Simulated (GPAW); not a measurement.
Crystal: HgS.

```
CELL_PARAMETERS angstrom
0.00000 2.92585 2.92585
2.92585 0.00000 2.92585
2.92585 2.92585 0.00000
ATOMIC_POSITIONS crystal
Hg 0.00000 0.00000 0.00000
S 0.75000 0.75000 0.75000
```

Measurements of this composition are mostly on another form, of space group No. 152.

| Item | Value |
| --- | --- |
| Program | GPAW 26.7.0 |
| Task | relaxation of cell and atoms |
| Functional | RPBE |
| Potentials or basis | the program's PAW data sets (release 1.2.1) made for this functional |
| Cutoff | 600 eV |
| Basis | pw |
| k mesh | 8 × 8 × 8 |
| Occupations | fermi-dirac, width 0.05 eV |
| Spin | no spin polarisation |

At the start: pressure 7.1 GPa; volume 25.05 Å³/atom.

Q: How do energy, volume and symmetry change on relaxing?

A: Over 13 steps the energy falls by 64.4 meV/atom and the volume is 28.31 Å³/atom (+13.0 %); space group F-43m (No. 216, to 0.05 Å).

The path:
```tsv
step	energy change (eV)	largest force (eV/Å)	pressure (GPa)	volume (Å³)
1	0.0000	0.0000	7.11	50.09
2	-0.0344	0.0000	5.89	50.94
3	-0.0828	0.0000	3.85	52.53
4	-0.1193	0.0000	1.59	54.68
5	-0.1281	0.0000	-0.45	57.15
6	-0.1282	0.0000	-0.44	57.14
7	-0.1282	0.0000	-0.41	57.10
8	-0.1283	0.0000	-0.38	57.05
9	-0.1285	0.0000	-0.33	56.99
10	-0.1286	0.0000	-0.27	56.91
11	-0.1287	0.0000	-0.21	56.83
12	-0.1288	0.0000	-0.14	56.73
13	-0.1288	0.0000	-0.06	56.62
```

Final structure:
```
Hg S
1.0
     0.00000    3.04779    3.04779
     3.04779    0.00000    3.04779
     3.04779    3.04779    0.00000
Hg S
1 1
Direct
  0.00000 0.00000 0.00000
  0.75000 0.75000 0.75000
```

Caveat: the real-space grid changes only in steps as the cell moves; the volume moved by +13 % from the deposited cell, more than functionals usually miss.

The RPBE cell relaxation behind this (2 atoms in its input) took 2.9 min of wall time on one thread of Arm Neoverse V1. The host was shared with other jobs.
